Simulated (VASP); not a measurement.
The system is MgTe.

```
CELL_PARAMETERS angstrom
4.52000 0.00000 0.00000
-2.26000 3.91443 0.00000
0.00000 0.00000 7.33000
ATOMIC_POSITIONS crystal
Te 0.66667 0.33333 0.88500
Te 0.33333 0.66667 0.38500
Mg 0.66667 0.33333 0.50000
Mg 0.33333 0.66667 0.00000
```

```yaml
Program: VASP 6.6.1
Task: relaxation of cell and atoms
Functional: PBEsol
Potentials_or_basis: VASP PAW PBE potentials, release 64 (Te, Mg)
Cutoff: 600 eV
k_mesh: 7 × 7 × 4
Occupations: fermi-dirac, width 0.05 eV
Spin: no spin polarisation
```

At the start: pressure 1.2 GPa; volume 32.42 Å³/atom.

Problem. Where does the relaxation end?

Solution. Over 9 steps the energy falls by 6.8 meV/atom and the volume is 33.40 Å³/atom (+3.0 %); space group P6_3mc (No. 186, to 0.05 Å).

Step by step:
```tsv
step	energy change (eV)	largest force (eV/Å)	pressure (GPa)	volume (Å³)
1	0.0000	0.2272	1.20	129.69
2	-0.0242	0.0564	-0.18	134.28
3	-0.0244	0.0682	-0.09	133.95
4	-0.0252	0.0423	-0.02	133.67
5	-0.0256	0.0141	0.06	133.39
6	-0.0264	0.0135	0.04	133.48
7	-0.0274	0.0095	-0.02	133.74
8	-0.0274	0.0095	-0.03	133.75
9	-0.0274	0.0019	0.01	133.59
```

Final structure:
```
Te Mg
1.0
     4.56135    0.00000    0.00000
    -2.28068    3.95025    0.00000
     0.00000    0.00000    7.41418
Te Mg
2 2
Direct
  0.66667 0.33333 0.88085
  0.33333 0.66667 0.38085
  0.66667 0.33333 0.50415
  0.33333 0.66667 0.00415
```

Caveat: the PAW data sets were made with another functional, which shifts forces and pressure a little.

Time and hardware: the PBEsol cell relaxation behind this (4 atoms in its input) took 3 min on one MPI rank of Intel Xeon Platinum 8259CL (Skylake/Cascade Lake). The command was `mpirun -np 1 vasp_std > vasp.out`. The host was shared with other jobs, which can slow a run.
